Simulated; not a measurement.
## From three elastic constants to directional properties of NbRu3

Computed with an electronic-structure code, DFT PBEsol, scalar-relativistic, plane waves, PAW. Settings: 420 eV plane-wave cutoff, Γ-centred 12×12×12 mesh, Fermi-Dirac smearing of 0.15 eV. No spin polarisation.

Equilibrium structure at this level:
```
CELL_PARAMETERS angstrom
3.85400 0.00000 0.00000
0.00000 3.85400 0.00000
0.00000 0.00000 3.85400
ATOMIC_POSITIONS crystal
Nb 0.00000 0.00000 0.00000
Ru 0.00000 0.50000 0.50000
Ru 0.50000 0.00000 0.50000
Ru 0.50000 0.50000 0.00000
```

In a metal, frequencies and elastic constants depend on the k mesh and the smearing, soft modes and shear constants most.

With ions relaxed, on the cubic axes: C11 = 413.8, C12 = 231.2, C44 = 185.2 GPa. The density is 11.490 g/cm³.

Task: Is the crystal stable against strain, and how anisotropic is it?

Result: Born's conditions hold: C11 + 2C12 = 876.1, C11 − C12 = 182.6 and C44 = 185.2 GPa are all positive. B = (C11 + 2C12)/3 = 292.0 GPa. The two shear moduli are C44 and C′ = (C11 − C12)/2 = 91.3 GPa, so Zener's ratio is A = C44/C′ = 2.03: the tetragonal shear C′ is the soft one, as in many fcc and bcc metals and zincblende crystals. The Cauchy pressure C12 − C44 is 46.0 GPa; it would vanish for pair forces between atoms on inversion centres at zero pressure, and a positive value is usual with metallic or many-body binding.

Task: Give the sound speeds along the three symmetry directions.

Result: The Christoffel equation gives ρv² for each branch:
```csv
direction,branch,ρv²,GPa,v (m/s)
[100],L,C11,413.8,6001
[100],T (×2),C44,185.2,4014
[110],L,(C11 + C12 + 2C44)/2,507.6,6647
[110],"T, u ∥ [001]",C44,185.2,4014
[110],"T, u ∥ [1-10]",(C11 − C12)/2,91.3,2819
[111],L,(C11 + 2C12 + 4C44)/3,538.9,6848
[111],T (×2),(C11 − C12 + C44)/3,122.6,3266
```

Task: How does Young's modulus depend on direction?

Result: Inverting gives S11 = 4.031, S12 = -1.445, S44 = 5.401 TPa⁻¹. Along a unit vector (l, m, n), 1/E = S11 − 2(S11 − S12 − S44/2)(l²m² + m²n² + n²l²), where the last bracket is 0, 1/4 and 1/3 for [100], [110] and [111]: E = 248, 378 and 459 GPa. With A > 1 the body diagonal is stiffest. For a film on (001), the biaxial modulus is C11 + C12 − 2C12²/C11 = 387 GPa and the normal strain is −2C12/C11 = -1.12 times the in-plane one.

Wall times: PBEsol elastic-constant run (4 atoms), 1.7 min; PBEsol phonon run, 4 min. They ran on one thread of Arm Neoverse V2. Launch command: `dft run input.yaml --threads 1 --pin off --max-ram 3072MiB --backend cpu --events-out ev --progress --plain --runs-dir out`. The times give a sense of scale, and aren't a controlled comparison. The hosts were shared, so the times are rough. The program was a development build.
